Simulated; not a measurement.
**CuCl2: levels along high-symmetry lines**

```
CELL_PARAMETERS angstrom
3.45190 -1.64975 0.00000
3.45190 1.64975 0.00000
-3.26775 0.00000 5.77461
ATOMIC_POSITIONS crystal
Cu 0.00000 0.00000 0.00000
Cl 0.72460 0.72460 0.22940
Cl 0.27540 0.27540 0.77060
```

Atom numbers follow the list: Cu1, Cl2, Cl3.

The cell is COD entry 9001506, as deposited and not checked against the literature; nothing was relaxed.

The calculation used DFT, PBE, all-electron LAPW, scalar-relativistic.

Sampling and basis: a Γ-centred 14×14×7 k mesh, Fermi–Dirac smearing of 0.03 eV, basis error target 0.5 meV/atom, no spin polarisation.

Points in fractions of the reciprocal vectors of this cell: Γ (0, 0, 0), C (-0.325, 0.325, 0), C2 (-0.675, -0.325, 0), Y2 (-0.5, -0.5, 0), M2 (-0.5, -0.5, 0.5), D (-0.713, -0.287, 0.5), D2 (-0.287, 0.287, 0.5), A (0, 0, 0.5). The path joins them by straight lines in the order Γ–C–C2–Y2–Γ–M2–D–D2–A; legs that retrace an earlier one aren't tabulated. Energies are in eV from the Fermi level.

(1) Is there a gap?

(2) List the levels between -20 and 8 eV at the symmetry points.

## Answers

(1) none: with an odd electron count and no spin polarisation the bands can't all be full, a metal in this set-up (spin order or a larger cell could open a gap).

(2) 
Γ: -15.74, -14.75, -5.44, -4.27, -3.56, -2.26, -2.03, -1.95, -1.82, -1.69, -1.68, -0.68, 0.38, 4.21, 5.47
C: -14.87, -14.58, -5.35, -4.55, -4.51, -3.89, -3.14, -2.68, -1.91, -1.85, -1.48, -1.00, 0.04, 5.64, 7.27
C2: -14.87, -14.58, -5.35, -4.55, -4.51, -3.89, -3.14, -2.68, -1.91, -1.85, -1.48, -1.00, 0.04, 5.64, 7.27
Y2: -15.20, -14.84, -5.59, -4.49, -4.22, -3.17, -2.51, -2.26, -2.24, -1.85, -1.61, -0.61, 0.41, 5.31, 6.25
M2: -15.24, -14.80, -5.32, -4.25, -4.21, -3.58, -2.66, -2.41, -2.18, -1.86, -1.60, -0.88, 0.29, 5.96, 7.44, 7.90
D: -14.81, -14.55, -5.62, -4.62, -3.97, -3.83, -3.42, -2.72, -2.02, -1.94, -1.22, -0.99, -0.06, 5.54, 6.51
D2: -14.81, -14.55, -5.62, -4.62, -3.97, -3.83, -3.42, -2.72, -2.02, -1.94, -1.22, -0.99, -0.06, 5.54, 6.51
A: -15.62, -14.92, -4.90, -4.26, -3.45, -2.80, -2.20, -2.07, -1.95, -1.93, -1.65, -0.57, 0.40, 5.40, 5.73, 7.89

Cost: the run behind this (3 atoms in its input) took 3.7 min of wall time on one thread (processor not recorded). The program was a development build.
